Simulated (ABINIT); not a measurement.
## DyN: single point with LDA

DyN:

```
Dy N
1.0
     0.00000    2.39487    2.39487
     2.39487    0.00000    2.39487
     2.39487    2.39487    0.00000
Dy N
1 1
Direct
  0.00000 0.00000 0.00000
  0.50000 0.50000 0.50000
```

The cell isn't the ideal one: cell relaxed.

```yaml
Program: ABINIT 10.8.3 (patched build)
Task: single point
Functional: LDA
Potentials_or_basis: JTH PAW LDA v2.0
Cutoff: 707 eV
k_mesh: 7 × 7 × 7
Occupations: fermi-dirac, width 0.05 eV
Spin: collinear spin, ferromagnetic start
Starting_moments: "[5.0, 0.0] μB"
```

The pressure is 0.4 GPa and the band gap on the k mesh is none (metal or under the smearing width). The net moment is -0.02 μB per cell and the valence electrons inside the program's atomic spheres are Dy 17.88; N 2.49.

Levels at points of the mesh, in eV from the Fermi level:
Spin up:
```tsv
k point	band 8	band 9	band 10	band 11	band 12	band 13	band 14	band 15	band 16	band 17
(0.00, 0.00, 0.00)	-1.76	-0.88	0.21	0.21	0.21	1.03	1.03	1.03	3.40	3.40
```
Spin down:
```csv
k point,band 8,band 9,band 10,band 11,band 12,band 13,band 14,band 15,band 16,band 17
"(0.00, 0.00, 0.00)",-1.50,-0.61,-0.61,-0.61,-0.20,1.36,1.36,1.36,3.35,3.35
```

Run time: 2 min on 1 thread of Arm Neoverse V1, on a shared host, peak memory 0.13 GiB.

Caveat: the magnetic or orbital state may not be the lowest; the starting moments collapsed, and a magnetic state may lie lower; spin-orbit coupling is left out, which moves the levels of the heavy elements; without U or exact exchange the f levels are misplaced, which can close gaps and shift moments and volumes. The state reached can hang on the start; a lower one may exist.
